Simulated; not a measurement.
## MnIr: single point with PBEsol

Crystal: MnIr.

```
Ir Mn
1.0
     2.72590    0.00000    0.00000
     0.00000    2.72590    0.00000
     0.00000    0.00000    3.64300
Ir Mn
1 1
Cartesian
  0.0000 0.0000 0.0000
  1.3629 1.3629 1.8215
```

- Program: an electronic-structure code
- Task: single point
- Functional: PBEsol
- Potentials or basis: all-electron LAPW, scalar-relativistic
- Cutoff: 280 eV (chosen from the basis error)
- Basis error allowed: 0.001 eV/atom
- k mesh: 7 × 7 × 6
- Occupations: fermi-dirac, width 0.05 eV
- Spin: non-collinear spin, random start
- Starting moments: [[-0.077, 0.01, -0.019], [0.261, -0.358, 0.963]] μB

* Pressure: -20.7 GPa
* Band gap on the k mesh: none (metal or under the smearing width)
* Net moment: 1.56 μB per cell
* Absolute moment: 1.86 μB per cell

Stress tensor (GPa, compression positive):
```
-23.51   0.00   0.00
  0.00 -23.51   0.00
  0.00   0.00 -14.96
```

Levels at points of the mesh, in eV from the Fermi level:
| k point | band 54 | band 55 | band 56 | band 57 | band 58 | band 59 |
| --- | --- | --- | --- | --- | --- | --- |
| (0.00, 0.00, 0.00) | -0.48 | -0.16 | 0.88 | 1.05 | 1.26 | 1.26 |
| (0.00, 0.00, -0.50) | -1.23 | -1.23 | -0.97 | -0.97 | -0.46 | 0.23 |

Moments on the atoms (μB; x, y, z):
```
Ir  -0.02  0.02 -0.06
Mn   0.37 -0.52  1.41
```

It took 120 s on 2 threads of Arm Neoverse V2 (shared host), peak memory 0.8 GiB.

Caveat: the k mesh is thin for a metal, which can move the energy by tens of meV per atom; the magnetic state may not be the lowest. The run has no spin-orbit coupling, so splittings on Ir are missing.
